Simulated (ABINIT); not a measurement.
AlP in ABINIT: the effect of functional

The system is AlP.

```
CELL_PARAMETERS angstrom
3.86348 0.00000 0.00000
-1.93174 3.34587 0.00000
0.00000 0.00000 6.34144
ATOMIC_POSITIONS crystal
P 0.66667 0.33333 0.87493
P 0.33333 0.66667 0.37493
Al 0.66667 0.33333 0.50007
Al 0.33333 0.66667 0.00007
```

Measurements of this composition are mostly on another form, of space group No. 216.

Alike in all runs:

* Program: ABINIT 10.8.3 (patched build)
* Task: band structure
* k mesh: 8 × 8 × 4
* Occupations: fermi-dirac, width 0.05 eV
* Spin: no spin polarisation

```tsv
functional	potentials or basis	cutoff	gap on the mesh (eV)	pressure (GPa)
LDA	JTH PAW LDA v2.0	544 eV	1.80	-2.0
PBEsol	JTH PAW PBE v2.0	544 eV	?	?
r2SCAN	JTH PAW PBE v2.0	653 eV	2.31	0.0
```

What does the run with functional PBEsol give?

gap on the mesh 1.82 eV; pressure 0.1 GPa.

Caveats: the PAW data sets were made with another functional, which shifts forces and pressure a little (some runs).

Time and hardware: 3 timed runs behind this (inputs of 4 atoms) needed 62 s to 5.2 min of wall time each, on one thread of Intel Xeon Platinum 8259CL (Skylake/Cascade Lake). The hosts were shared, so the times are rough.
